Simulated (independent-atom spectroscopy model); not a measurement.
# Simulated characterisation of Li₂ZnSnSe₄

Density 4.362 g/cm³ (from a cell in the Crystallography Open Database); formula mass 514 g/mol; mass fractions Li 2.7 %, Zn 12.7 %, Sn 23.1 %, Se 61.5 %.

**Photon attenuation.** Calculated by the mixture rule from the Elam, Ravel and Sieber tables (narrow beam).

```
hν (keV)  μ/ρ (cm²/g)  half-value layer (mm)  photo (%)  coherent (%)  incoherent (%)
    1.67         4006               0.000397       99.9           0.1             0.0
    11.2        65.81                 0.0241       97.4           2.5             0.1
   17.48        56.46                 0.0281       98.1           1.7             0.2
      20        39.32                 0.0404       97.7           2.1             0.3
      50        5.220                  0.304       93.8           3.9             2.3
      80        1.480                   1.07       85.7           6.2             8.1
     150       0.3398                   4.68       58.9           8.8            32.3
     511      0.08328                   19.1        7.7           3.5            88.8
   661.7      0.07146                   22.2        4.8           2.4            92.8
```

**Core-loss edges.** Simulated for a thin specimen: atoms × partial cross section (first Born approximation, Dirac-Hartree-Slater continuum), single scattering, no white lines or giant resonances. Listed are K, p, d and f edges from 35 to 3200 eV; where a pair is split by more than 0.35 of the window only the lower edge is given, and overlap of windows is ignored.

Conditions: 100 keV beam, collection semi-angle 20 mrad, window 50 eV.

```tsv
edge (eV)	assignment	relative intensity	cross section (b)
55	Se M4,5	100.0	96200
55	Li K	44.5	85700
84	Sn N2,3	7.5	28900
89	Zn M2,3	4.4	17100
161	Se M2,3	7.3	6980
485	Sn M4,5	1.7	6590
715	Sn M3	0.14	539
1022	Zn L3	0.13	508
1434	Se L3	0.21	198
```

**Photoelectron survey.** Peak areas are calculated for a homogeneous solid (computed cross sections, dipole angular factors, TPP-2M paths, tabulated binding energies of the elements, no chemical shifts). The TPP-2M gap parameter is set to 0, which shortens the paths if the solid is an insulator. At this photon energy non-dipole terms are ignored and TPP-2M is extrapolated. Listed are full shells bound by more than 14 eV, with kinetic energy above 150 eV and area above 1 % of the strongest (a doublet is listed only if both partners pass the cuts on binding and kinetic energy, and then whole if its stronger partner passes 1 %); Auger lines and the 2s levels of N, O and F are left out, and shallow levels are bands in real solids.

Conditions: photon energy 9251.7 eV, 54.7° between source and analyser.

Peaks as binding energy (eV) (assignment, relative intensity): 83.6 (Sn 4p, 5.5), 88.6 (Zn 3p3/2, 1.4), 91.4 (Zn 3p1/2, 0.76), 137.1 (Sn 4s, 3.3), 139.8 (Zn 3s, 2.9), 160.7 (Se 3p3/2, 11.1), 166.5 (Se 3p1/2, 6.2), 229.6 (Se 3s, 18.2), 484.9 (Sn 3d5/2, 4.2), 493.2 (Sn 3d3/2, 3.0), 714.6 (Sn 3p3/2, 18.2), 756.5 (Sn 3p1/2, 10.5), 884.7 (Sn 3s, 14.8), 1021.8 (Zn 2p3/2, 9.7), 1044.9 (Zn 2p1/2, 5.3), 1196.2 (Zn 2s, 18.0), 1433.9 (Se 2p3/2, 70.2), 1474.3 (Se 2p1/2, 38.9), 1652.0 (Se 2s, 100.0), 3929.0 (Sn 2p3/2, 77.4), 4156.0 (Sn 2p1/2, 43.7), 4465.0 (Sn 2s, 46.0).

**Electron-excited X-ray lines.** Line intensities are computed for a thin foil, without absorption or detector efficiency. Only a fixed set of main lines is modelled (Kα, Kβ; from Sc Lℓ, Lη, Lα, Lβ1-4,6,15, Lγ1-3; from Gd Mα and Mβ, which are rough), and Siegbahn partners within 80 eV are merged at their weighted mean. Lines under 0.5 % are left out.

Conditions: 200 keV beam, spectrum up to 40 keV.

```
energy (keV)  assignment  relative intensity
       0.884       Zn Lℓ                 1.4
       1.012    Zn Lα1,2                24.2
       1.035      Zn Lβ1                 9.4
       1.107    Zn Lβ3,4                 1.3
       1.204       Se Lℓ                 4.5
       1.245       Se Lη                 1.7
       1.379    Se Lα1,2               100.0
       1.419      Se Lβ1                42.8
       1.490    Se Lβ3,4                 5.9
       3.045       Sn Lℓ                0.90
       3.443    Sn Lα1,2                24.2
       3.663      Sn Lβ1                10.2
       3.734    Sn Lβ3,4                 4.3
       3.905   Sn Lβ2,15                 2.9
       4.132      Sn Lγ1                 1.2
       4.376    Sn Lγ2,3                0.84
       8.631    Zn Kα1,2                22.7
       9.572    Zn Kβ1,3                 3.1
      11.208    Se Kα1,2                75.6
      12.494    Se Kβ1,3                11.3
      12.652      Se Kβ2                0.62
      25.044      Sn Kα2                 2.5
      25.271      Sn Kα1                 4.6
      28.471    Sn Kβ1,3                 1.3
```
